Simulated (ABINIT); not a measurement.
**HgS: band structure with WC**

Crystal: HgS.

```
Hg S
1.0
     0.00000    2.92585    2.92585
     2.92585    0.00000    2.92585
     2.92585    2.92585    0.00000
Hg S
1 1
Cartesian
  0.0000 0.0000 0.0000
  4.3888 4.3888 4.3888
```

Measurements of this composition are mostly on another form, of space group No. 152.

```json
{
 "Program": "ABINIT 10.8.3 (patched build)",
 "Task": "band structure",
 "Functional": "WC",
 "Potentials or basis": "JTH PAW PBE v2.0",
 "Cutoff": "544 eV",
 "k mesh": "8 × 8 × 8",
 "Occupations": "fermi-dirac, width 0.05 eV",
 "Spin": "no spin polarisation",
 "Fine-grid cutoff": "1088.46 eV",
 "Exchange and correlation inside the PAW spheres": "full angular mesh (pawxcdev 0, this build's default; the released program takes 1)"
}
```

| Property | Result |
| --- | --- |
| Pressure | 1.2 GPa |
| Band gap on the k mesh | none (metal or under the smearing width) |
| Valence electrons inside the program's atomic spheres | Hg 9.98; S 3.52 |

Levels at the corners of the path, in eV from the Fermi level:
```csv
point,band 7,band 8,band 9,band 10,band 11,band 12
Γ,-0.63,-0.06,-0.06,-0.06,5.86,5.86
X,-4.97,-2.42,-2.42,3.10,3.21,8.31
W,-5.26,-2.93,-2.42,3.73,5.13,6.58
K,-5.22,-2.99,-1.97,3.20,4.54,7.92
Γ,-0.63,-0.06,-0.06,-0.06,5.86,5.86
L,-5.65,-1.05,-1.05,1.44,6.60,6.60
U,-5.22,-2.99,-1.97,3.20,4.54,7.92
W,-5.26,-2.93,-2.42,3.73,5.13,6.58
L,-5.65,-1.05,-1.05,1.44,6.60,6.60
K,-5.22,-2.99,-1.97,3.20,4.54,7.92
```

It took 99 s on 1 thread of Arm Neoverse V1, with other jobs on the host, peak memory 0.14 GiB.

Caveat: the PAW data sets were made with another functional, which shifts forces and pressure a little; spin-orbit coupling is left out, which moves the levels of the heavy elements.
